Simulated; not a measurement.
## MgSc: changes ranked by their effect on the pressure

```
CELL_PARAMETERS angstrom
3.59645 0.00000 0.00000
0.00000 3.59645 0.00000
0.00000 0.00000 3.59645
ATOMIC_POSITIONS crystal
Mg 0.00000 0.00000 0.00000
Sc 0.50000 0.50000 0.50000
```

Atoms are numbered in the order listed.

The conventional cell has a = 3.596 Å, b = 3.596 Å, c = 3.596 Å, α = 90.00°, β = 90.00°, γ = 90.00°. Around Mg (atom 1) lie 8 Sc at 3.11 Å. Sc (atom 2) is surrounded by 8 Mg at 3.11 Å.

Structure from Materials Project entry mp-1174 (possibly hypothetical), not relaxed further.

Spin polarisation is left out, and whether a magnetic state lies lower isn't shown here.

All numbers below come from DFT, r2SCAN, all-electron LAPW, scalar-relativistic.

The runs use a Γ-centred 11×11×11 k mesh, Fermi–Dirac smearing of 0.03 eV, basis error target 1 meV/atom, no spin polarisation.

In this reference run the pressure is 0.1 GPa (positive in compression). Each change below is made alone, on the same k mesh, with fractional coordinates held unless an atom is moved; x, y and z are the Cartesian axes.

Problem. Order the changes by the shift of the pressure, most negative first.
A. volume scaled by 0.98
B. x and y strained by -1.5 %, z held
C. functional lda
D. x and y strained by +1.5 %, z held
E. atom 1 (Mg) moved by (0.0849, 0.0849, 0.0000) Å
F. volume scaled by 1.02

Solution. C (-3.5 GPa), D (-1.5 GPa), F (-1.0 GPa), E (+0.2 GPa), A (+1.1 GPa), B (+1.7 GPa).

Cost: 7 timed runs behind this (inputs of 2 atoms) took 5.6 to 21 s of wall time each (median 9.3 s), on one thread (processor not recorded). The program was a development build.
